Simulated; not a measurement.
# Point defect: Li interstitial in Al

Theory: DFT PBE, scalar-relativistic, plane waves, PAW. Settings: 420 eV cutoff, 4×4×4 k-mesh, Gaussian smearing of 0.10 eV, no spin polarisation.

Host crystal, relaxed:

```
Al
1.0
     0.00000    2.02081    2.02081
     2.02081    0.00000    2.02081
     2.02081    2.02081    0.00000
Al
1
Direct
  0.00000 0.00000 0.00000
```

Supercell of 27 atoms, rows in host cell vectors: 0 0 -3; 0 -3 0; -3 0 0. Atoms relax at the host's cell, keeping the symmetry that the supercell leaves at the site. The cell is small, so energies carry finite-size errors of tenths of an eV. The host is a metal. Atoms are taken from and returned to the elements' standard states.

Defect: Li interstitial set at (0.500, 0.500, 0.500) of the host cell. Before relaxation its nearest neighbours are 6 Al at 2.02 Å.

| charge | E_f at the valence band top (eV) | moment (μB) | largest move (Å) | atoms near the site |
| --- | --- | --- | --- | --- |
| 0 | 2.29 | 0.00 | 0.25 | 6 Al at 2.27 Å |

Cost: 2 runs of about 1.7 core-minutes in all, on Arm Neoverse V1 (shared hosts).